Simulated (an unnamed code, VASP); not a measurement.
# InGaAs2 (In0.525Ga0.475As, zinc blende) in two plane-wave programs, part 2 of 2

Aim: how closely do two programs agree when they are given the same cell, functional and k mesh? The cell is invented: As first built, before any earlier steps moved the atoms or strained the cell (in the runner's words): 1x2x2 conventional cells of the InAs type (32 atoms: 8 Ga, 16 As, 8 In); In/Ga share their sites, the best of 600 random draws by like-pair counts in two shells; start lattice by linear mixing of the end members' cells; atoms moved at random by 0.02 A. It may not be a known or stable phase. Of the first pair: The structure shown is the start of the unnamed-code relaxation below; VASP solves that cell, so the two are compared at the walk's first step.

VASP 6.6.1 and the unnamed code.

So far: The structure; the unnamed code: relaxation, r2SCAN.

## 3. VASP: single point, r2SCAN, start cell, pair 1

Level of this step: r2SCAN; plane waves and PAW (Ga_d, As, In_d); invented cell (VASP).

The same cell, functional, mesh and smearing now go to VASP, with its own data sets.

Lines of VASP's logs that name or quote its potential files are left out.

The input, INCAR:

```
SYSTEM = InGaAs2
PREC = Accurate
ENCUT = 440
EDIFF = 1E-06
NELM = 120
ISMEAR = -1
SIGMA = 0.01
LREAL = Auto
ALGO = Normal
METAGGA = R2SCAN
LASPH = .TRUE.
NBANDS = 168
LORBIT = 11
LWAVE = .FALSE.
LCHARG = .FALSE.
ISIF = 2
ISYM = 0
GGA_COMPAT = .FALSE.
EFERMI = MIDGAP
LMIXTAU = .TRUE.
KPAR = 4
```

The input, POSCAR:

```
InGaAs2
1.0
    5.8698500000     -0.0003000000     -0.0002200000
   -0.0005900000     11.7423900000      0.0068200000
   -0.0004400000      0.0068200000     11.7423300000
Ga As In
8 16 8
Direct
    0.4980535230      0.9955905294      0.2547126204
    0.4984024485      0.2499616711      0.0003070012
    0.0004264126      0.9909325142      0.4961998116
    0.0004870460      0.7539037498      0.2592806099
    0.0004296820      0.5089390457      0.5043061411
    0.0005734833      0.7458740634      0.7413531441
    0.4981772555      0.5043404553      0.7459141412
    0.4986264740      0.7499527336      0.5003091397
    0.2504376247      0.1106420357      0.3773016529
    0.2621824314      0.3702615696      0.1206602519
    0.7191373807      0.1231733554      0.1270035988
    0.7702742763      0.3828708039      0.3831061026
    0.2623684739      0.1295117521      0.8799424348
    0.2501433639      0.3893434986      0.6234367207
    0.7702821462      0.1169711290      0.6173708045
    0.7191847437      0.3766403885      0.8735225065
    0.2389399558      0.6325509554      0.3829426161
    0.2502408993      0.8730269131      0.1396742392
    0.7703658419      0.6327436344      0.1332234888
    0.7448198965      0.8734213657      0.3767060819
    0.2505257734      0.6269169473      0.8609772968
    0.2387767026      0.8672561172      0.6176063732
    0.7448647009      0.6264200959      0.6238107501
    0.7702570198      0.8670735993      0.8672602469
    0.9998708437      0.9995210995      0.0048970892
    0.9999327034      0.2452218291      0.2506783213
    0.9999540227      0.2544699380      0.7499605704
    0.5010717046      0.9957566102      0.7460205237
    0.5012338863      0.2500715358      0.5004206817
    0.0000226974      0.5002993577      0.9955765136
    0.5011046909      0.5040979798      0.2544360697
    0.5013829468      0.7500302533      0.0003913276
```

The input, KPOINTS:

```
Points of the shifted mesh
12
Reciprocal
 0.0000000000  0.2500000000  0.2500000000 1
 0.0000000000  0.2500000000  0.7500000000 1
 0.0000000000  0.7500000000  0.2500000000 1
 0.0000000000  0.7500000000  0.7500000000 1
 0.3333333333  0.2500000000  0.2500000000 1
 0.3333333333  0.2500000000  0.7500000000 1
 0.3333333333  0.7500000000  0.2500000000 1
 0.3333333333  0.7500000000  0.7500000000 1
 0.6666666667  0.2500000000  0.2500000000 1
 0.6666666667  0.2500000000  0.7500000000 1
 0.6666666667  0.7500000000  0.2500000000 1
 0.6666666667  0.7500000000  0.7500000000 1
```

The projector-augmented-wave data sets are Ga_d, As and In_d (PBE family, release 64).

Launch:

```bash
$ mpirun -np 4 vasp_std
```

Numbers of over 12 decimals in the logs are rounded to 6 here.

The program printed:

```text
[banner, memory and clock lines left out]
running    4 mpi-ranks, on    1 nodes
[...]
|                                                                             |
|               ----> ADVICE to this user running VASP <----                  |
|                                                                             |
|     You enforced a specific xc type in the INCAR file but a different       |
|     [... a line on the potential file left out ...]
|     I HOPE YOU KNOW WHAT YOU ARE DOING!                                     |
|                                                                             |

 LDA part: xc-table for (None), standard interpolation
 POSCAR, INCAR and KPOINTS ok, starting setup
[...]
entering main loop
       N       E                     dE             d eps       ncg     rms          rms(c)
DAV:   1     0.298355037000E+04    0.29836E+04   -0.11027E+05  4032   0.201E+03
DAV:   2     0.243543031601E+03   -0.27400E+04   -0.26723E+04  4072   0.595E+02
DAV:   3    -0.467651340001E+03   -0.71119E+03   -0.66938E+03  4712   0.254E+02
DAV:   4    -0.557774906195E+03   -0.90124E+02   -0.87261E+02  4936   0.815E+01
[...]
DAV:  22    -0.520394206149E+03   -0.64578E-04   -0.59211E-05  4264   0.366E-02    0.597E-02
DAV:  23    -0.520394200867E+03    0.52815E-05   -0.12535E-05  4152   0.179E-02    0.181E-02
DAV:  24    -0.520394201600E+03   -0.73230E-06   -0.34356E-06  3144   0.110E-02
   1 F= -.52039420E+03 E0= -.52039420E+03  d E =0.000000E+00
```

Parts of OUTCAR (step 3):

```text
  Total        2.8364901      2.8245617      2.8223674      0.0165194      0.1643735      0.0114190
  in kB        5.6150577      5.5914444      5.5871007      0.0327015      0.3253905      0.0226047
  external PRESSURE =       5.5978676 kB  Pullay stress =       0.0000000 kB

 POSITION                                       TOTAL-FORCE (eV/Angst)
 -----------------------------------------------------------------------------------
      2.92280     11.69220      2.99760        -0.031339      0.007022     -0.011513
      2.92540      2.93500      0.00520        -0.038175     -0.002627      0.007691
      0.00170     11.63930      5.83330         0.000427     -0.002853      0.017576
      0.00230      8.85440      3.04970         0.001046     -0.019150     -0.000867
      0.00200      5.97960      5.92520        -0.002288      0.002834     -0.024753
      0.00260      8.76340      8.71030        -0.001548      0.020220     -0.011502
      2.92360      5.92710      8.76210        -0.031288     -0.007688      0.004204
      2.92620      8.80950      5.87980        -0.033039     -0.003329      0.007408
      1.46980      1.30170      4.43110         0.002994     -0.029837     -0.005788
      1.53870      4.34850      1.41930         0.020839     -0.016308     -0.017641
      4.22110      1.44700      1.49200        -0.012087      0.007842     -0.006330
      4.52100      4.49820      4.50100         0.021917      0.017203      0.017239
      1.53960      1.52670     10.33340         0.019155      0.017399      0.015337
      1.46780      4.57600      7.32320         0.006646      0.026585      0.007312
[...]
-----------------------------------------------------------------------------------
    total drift:                               -0.030603      0.004663      0.000270

  FREE ENERGIE OF THE ION-ELECTRON SYSTEM (eV)
  ---------------------------------------------------
  free  energy   TOTEN  =      -520.3942015996 eV

  energy  without entropy=     -520.3942015996  energy(sigma->0) =     -520.39420160

[... 3 further parts left out ...]
[key lines of the parts left out:]
E-fermi :   4.6430
```

The run ends at a pressure of 0.56 GPa, with forces up to 0.039 eV/Å.

## 4. Comparison

Known differences besides the potentials themselves: VASP keeps PBE cores, the unnamed code makes them for the functional; the data sets hold 448 valence electrons in the unnamed code (on its default PAW (the set named soft_2) files) and 288 in VASP; the cutoff is 500 eV in the unnamed code and 440 eV in VASP (PREC = Accurate, projectors in real space). Total energies have different zeros and are not compared.

The largest component of a force difference here is 18 meV/Å.

## 5. The unnamed code: relaxation, r2SCAN

This run makes the geometry at which the two programs are then compared. The cell compared in this pair holds 815.93 Å³, against 809.35 Å³ for the pair before.

The structure compared here is the end of the unnamed-code relaxation.

This is the run of step 2 again, met here at its other cell.

## 6. VASP: single point, r2SCAN, relaxed cell, pair 2

The same cell, functional, mesh and smearing now go to VASP, with its own data sets.

Changes to INCAR since step 3:

```diff
@@ -2,3 +2,3 @@
 PREC = Accurate
-ENCUT = 440
+ENCUT = 550
 EDIFF = 1E-06
```

The input, POSCAR:

```
InGaAs2
1.0
    5.8850130000     -0.0000050000      0.0000090000
    0.0000010000     11.7748080000      0.0128080000
    0.0000200000      0.0128080000     11.7747930000
Ga As In
8 16 8
Direct
    0.4978100000      0.9954100000      0.2548100000
    0.4976200000      0.2499300000      0.0002900000
    0.0003900000      0.9908625000      0.4962175000
    0.0003900000      0.7540025000      0.2593575000
    0.0003900000      0.5089975000      0.5043625000
    0.0003900000      0.7458575000      0.7412225000
    0.4978100000      0.5044500000      0.7457700000
    0.4979100000      0.7499300000      0.5002900000
    0.2504100000      0.1103425000      0.3772100000
    0.2626300000      0.3703175000      0.1206775000
    0.7189850000      0.1232150000      0.1270050000
    0.7706975000      0.3829900000      0.3833200000
    0.2626300000      0.1295425000      0.8799025000
    0.2504100000      0.3895175000      0.6233700000
    0.7706975000      0.1168700000      0.6172600000
    0.7189850000      0.3766450000      0.8735750000
    0.2386650000      0.6326375000      0.3829975000
    0.2504100000      0.8730100000      0.1398775000
    0.7706975000      0.6329600000      0.1333500000
    0.7449900000      0.8733900000      0.3768300000
    0.2504100000      0.6268500000      0.8607025000
    0.2386650000      0.8672225000      0.6175825000
    0.7449900000      0.6264700000      0.6237500000
    0.7706975000      0.8669000000      0.8672300000
    0.9998500000      0.9995200000      0.0048950000
    0.9998500000      0.2453250000      0.2507000000
    0.9998500000      0.2545350000      0.7498800000
    0.5015050000      0.9956300000      0.7459900000
    0.5012450000      0.2499300000      0.5002900000
    0.9998500000      0.5003400000      0.9956850000
    0.5015050000      0.5042300000      0.2545900000
    0.5012450000      0.7499300000      0.0002900000
```

KPOINTS is that of step 3.

Launch:

```bash
$ mpirun -np 4 vasp_std
```

The program printed:

```text
[banner, memory and clock lines left out]
running    4 mpi-ranks, on    1 nodes
[...]
[... a notice as in an earlier step ...]

 LDA part: xc-table for (None), standard interpolation
 POSCAR, INCAR and KPOINTS ok, starting setup
[...]
entering main loop
       N       E                     dE             d eps       ncg     rms          rms(c)
DAV:   1     0.331137706032E+04    0.33114E+04   -0.12444E+05  4072   0.231E+03
DAV:   2     0.369107200181E+03   -0.29423E+04   -0.28583E+04  4032   0.681E+02
DAV:   3    -0.445938803254E+03   -0.81505E+03   -0.76909E+03  4696   0.281E+02
DAV:   4    -0.555949501600E+03   -0.11001E+03   -0.10623E+03  4896   0.930E+01
[...]
DAV:  23    -0.520424557352E+03   -0.11446E-04   -0.43263E-06  3544   0.119E-02    0.522E-03
DAV:  24    -0.520424559445E+03   -0.20923E-05   -0.37840E-06  3400   0.156E-02    0.135E-02
DAV:  25    -0.520424559741E+03   -0.29601E-06   -0.65985E-07  2304   0.511E-03
   1 F= -.52042456E+03 E0= -.52042456E+03  d E =0.000000E+00
```

From OUTCAR (step 6):

```text
  Total        0.1643600      0.1632060      0.1793279      0.0023087      0.0073273     -0.0063735
  in kB        0.3227400      0.3204740      0.3521311      0.0045333      0.0143881     -0.0125152
  external PRESSURE =       0.3317817 kB  Pullay stress =       0.0000000 kB

 POSITION                                       TOTAL-FORCE (eV/Angst)
 -----------------------------------------------------------------------------------
      2.92962     11.72402      3.01309         0.006970     -0.011101      0.008248
      2.92850      2.94288      0.00662         0.006559      0.002487     -0.003234
      0.00231     11.67357      5.85555        -0.004336     -0.007658     -0.006156
      0.00230      8.88156      3.06354        -0.003516      0.009909      0.007584
      0.00231      5.99981      5.94528        -0.003031      0.006981      0.006267
      0.00231      8.79182      8.73729        -0.004294     -0.009336     -0.001539
      2.92963      5.94935      8.78775         0.009918      0.008645     -0.010478
      2.93022      8.83669      5.90042         0.002499      0.001643     -0.002947
      1.47367      1.30409      4.44299        -0.001532     -0.005245     -0.004472
      1.54558      4.36196      1.42570        -0.004126     -0.006131     -0.000512
      4.23124      1.45246      1.49704        -0.000300      0.004293     -0.003629
      4.53557      4.51454      4.51843         0.000585     -0.005037     -0.000929
      1.54560      1.53661     10.36233        -0.006976      0.007492      0.000815
      1.47368      4.59448      7.34504         0.001045     -0.000375      0.001581
[...]
-----------------------------------------------------------------------------------
    total drift:                                0.018648      0.012472     -0.014250

  FREE ENERGIE OF THE ION-ELECTRON SYSTEM (eV)
  ---------------------------------------------------
  free  energy   TOTEN  =      -520.4245597406 eV

  energy  without entropy=     -520.4245597406  energy(sigma->0) =     -520.42455974

[... 1 part as in an earlier step ...]

[... 2 further parts left out ...]
[key lines of the parts left out:]
E-fermi :   4.5585
```

The run ends at a pressure of 0.03 GPa, with forces up to 0.017 eV/Å.

## 7. Comparison

What differs besides the data sets and the points named for the pairs above, as far as they apply: the data sets hold 448 valence electrons in the unnamed code (on its default PAW (the set named soft_2) files) and 288 in VASP; the cutoff is 500 eV in the unnamed code and 550 eV in VASP (PREC = Accurate, projectors in real space); the unnamed code's pressure holds a Pulay correction, VASP's none. Total energies have different zeros and are not compared.

Both answers:

```
              quantity  unnamed  VASP  difference
        pressure (GPa)    0.00   0.03       -0.03
gap on the k mesh (eV)   1.433  1.424      +0.009
```

The largest component of a force difference here is 12 meV/Å. A gap on the mesh is an upper bound, since the band edges may lie between its points.

## 8. Summary of results

| Property | Result |
| --- | --- |
| r.m.s. force difference (single point, r2SCAN, start cell, pair 1) | 6.2 meV/Å |
| difference in gap on the k mesh (single point, r2SCAN, relaxed cell, pair 2) | 0.0085 eV |

In words: The r.m.s. force difference is 6.2 meV/Å (single point, r2SCAN, start cell, pair 1), within the 12 meV/Å picked in this series as the mark of a large difference. The data sets hold unlike numbers of valence electrons (448 in the unnamed code and 288 in VASP), so part of the differences may come from the potentials. Such differences can come from data sets, numerical settings and the points named under the comparisons, not from the functional's error against experiment.

[Lines on the potential files, build, host, timing and source positions are cut from VASP's logs without a mark.]

[Logs are printed without paths, hosts, clocks, repeated set-up lines and the standing remarks that a program may print on its own settings, such as how far it seeks lower states.]

[Hosts, paths, dates, database ids (printed as entryN), source tags and the programs' standing remarks are cut or masked in the printed files.]

[VASP runs that did not converge can be left out without a line of their own.]
